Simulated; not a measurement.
MnZn (Pm-3m); total moment held at 2.87 μB.

```
CELL_PARAMETERS angstrom
3.07000 0.00000 0.00000
0.00000 3.07000 0.00000
0.00000 0.00000 3.07000
ATOMIC_POSITIONS crystal
Mn 0.00000 0.00000 0.00000
Zn 0.50000 0.50000 0.50000
```

The geometry is a structure as deposited in COD, held fixed and not relaxed.

Functional, mesh and filling: PBE, 13×13×13 k mesh, Fermi–Dirac smearing of 0.03 eV. LAPW is all-electron LAPW. Site moments are integrated in spheres about the atoms. Start moments (μB): Mn1 2.87.

Iteration by iteration:

```csv
iteration,Harris–Foulkes energy less the last (meV),density residual (eV),M (μB),∫|m| (μB)
1,-600.451,9.2e-01,2.8700,3.0934
2,-183.293,5.4e-02,2.8700,3.0875
3,10.309,5.2e-02,2.8700,3.1296
4,-0.426,5.5e-03,2.8700,3.1702
5,-2.231,2.6e-03,2.8700,3.2229
6,-0.051,7.7e-05,2.8700,3.2268
7,0.003,5.9e-06,2.8700,3.2288
8,0.000,1.1e-06,2.8700,3.2285
9,0.000,8.4e-08,2.8700,3.2281
10,0.000,5.3e-10,2.8700,3.2281
```

Site moments (μB): Mn1 3.00, Zn2 -0.10. Cell moment 2.87 μB.

The runs typed with the search for lower states off end where their start leads. These are results for the start and cell typed. The real compound can order otherwise, in a larger cell, or not at all, since semilocal functionals at zero temperature often overstate magnetism.

The run behind this (2 atoms in its input) took 35 s of wall time on one thread of Arm Neoverse V1, with a peak memory of 0.51 GiB. Launch command: `dft run input.yaml --threads 1 --pin off --max-ram 3072MiB --backend cpu --events-out ev --progress --plain --runs-dir out`. The host was shared, and the program was a development build.
